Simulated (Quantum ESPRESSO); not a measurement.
The system is NbW.

```
CELL_PARAMETERS angstrom
1.61743 -2.27363 0.00000
1.61743 2.27363 0.00000
0.00000 0.00000 4.59849
ATOMIC_POSITIONS crystal
W 0.50000 0.50000 0.50000
Nb 0.00000 0.00000 0.00000
```

The cell comes from a database or a generator and needn't be the stable form of this composition.

```yaml
Program: Quantum ESPRESSO 7.5
Task: phonons and electron-phonon coupling
Functional: PBE
Potentials_or_basis: GBRV 1.5 PBE
Cutoff: 762 eV
Density_cutoff: 6095 eV
k_mesh: 6 × 6 × 4
Occupations: methfessel-paxton, width 0.272 eV
Spin: no spin polarisation
Mixing_beta: 0.5
Most_SCF_iterations: 120
SCF_threshold: 4e-10 Ry
q_mesh: 2 × 2 × 1
```

The cell and the atoms were relaxed first, to 16.92 Å³/atom (a = 2.809 Å, b = 2.809 Å, c = 4.567 Å, α = 90.00°, β = 90.00°, γ = 110.12°), and the response was taken there.

```yaml
crystal:
  lattice:
    - [1.60896, -2.30286, 0.00000]
    - [1.60896, 2.30286, 0.00000]
    - [0.00000, 0.00000, 4.56705]
  atoms:
    - { symbol: W, position: [0.50000, 0.50000, 0.50000] }
    - { symbol: Nb, position: [0.00000, 0.00000, 0.00000] }
```

Levels for the coupling come from a 18 × 18 × 12 mesh; ten broadenings of the double delta from 0.07 to 0.68 eV; Tc from the McMillan formula in the Allen-Dynes form.

Task: How strong is the electron-phonon coupling, and what superconducting temperature follows?

Result: Over broadenings from 0.27 to 0.54 eV, λ lies between 0.26 and 0.28 and ω_log near 239 K, which gives Tc from 0.0 to 0.0 K at μ* = 0.10 and from 0.0 to 0.0 K at μ* = 0.13.

Electron-phonon coupling by broadening of the double delta (levels on a 18 × 18 × 12 mesh):
```csv
broadening (eV),λ,N(E_F) (states/eV a spin and cell),ω_log (K),"Tc, μ* 0.10 (K)","Tc, μ* 0.13 (K)"
0.07,0.26,0.625,244,0.0,0.0
0.14,0.25,0.645,241,0.0,0.0
0.20,0.25,0.665,240,0.0,0.0
0.27,0.26,0.682,239,0.0,0.0
0.34,0.27,0.693,239,0.0,0.0
0.41,0.27,0.699,239,0.0,0.0
0.48,0.27,0.702,239,0.0,0.0
0.54,0.28,0.706,239,0.0,0.0
0.61,0.28,0.710,239,0.1,0.0
0.68,0.29,0.716,239,0.1,0.0
```

Phonon frequencies at the corners of the path (cm⁻¹, interpolated; i marks imaginary ones):
```
point              frequencies
    Γ        0 0 0 166 188 225
    X  150 161 167 233 239 262
    S  134 149 166 186 189 254
    R  134 149 166 186 189 254
    A  164 165 168 223 237 261
    Z   96 109 130 135 153 184
    Y  147 151 177 230 261 283
   X1  150 161 167 233 239 262
   A1  164 165 168 223 237 261
    T  160 172 177 224 245 283
```

Eliashberg function at a broadening of 0.27 eV:
| cm⁻¹ | α²F |
| --- | --- |
| 7 | 0.000 |
| 22 | 0.000 |
| 36 | 0.000 |
| 50 | 0.001 |
| 65 | 0.005 |
| 79 | 0.010 |
| 94 | 0.019 |
| 108 | 0.039 |
| 122 | 0.072 |
| 137 | 0.156 |
| 151 | 0.225 |
| 166 | 0.332 |
| 180 | 0.060 |
| 194 | 0.224 |
| 209 | 0.153 |
| 223 | 0.159 |
| 238 | 0.087 |
| 252 | 0.160 |
| 266 | 0.034 |
| 281 | 0.010 |

The smallest broadenings aren't converged on these meshes, and μ* is assumed, not computed; spin fluctuations are left out.

Caveat: the k mesh is coarse (spacing up to 0.40 Å⁻¹), so the values aren't converged; the mesh is thin for the phonons of a metal; λ from interpolated matrix elements is rough: modes that symmetry makes equal can differ by tens of percent; the q mesh is small, so phonon branches between its points and thermal values are rough.

Time and hardware: the Quantum ESPRESSO run behind this (2 atoms in its input) took 28 min of wall time on one thread of Arm Neoverse V2. The host was shared, so the time is rough.
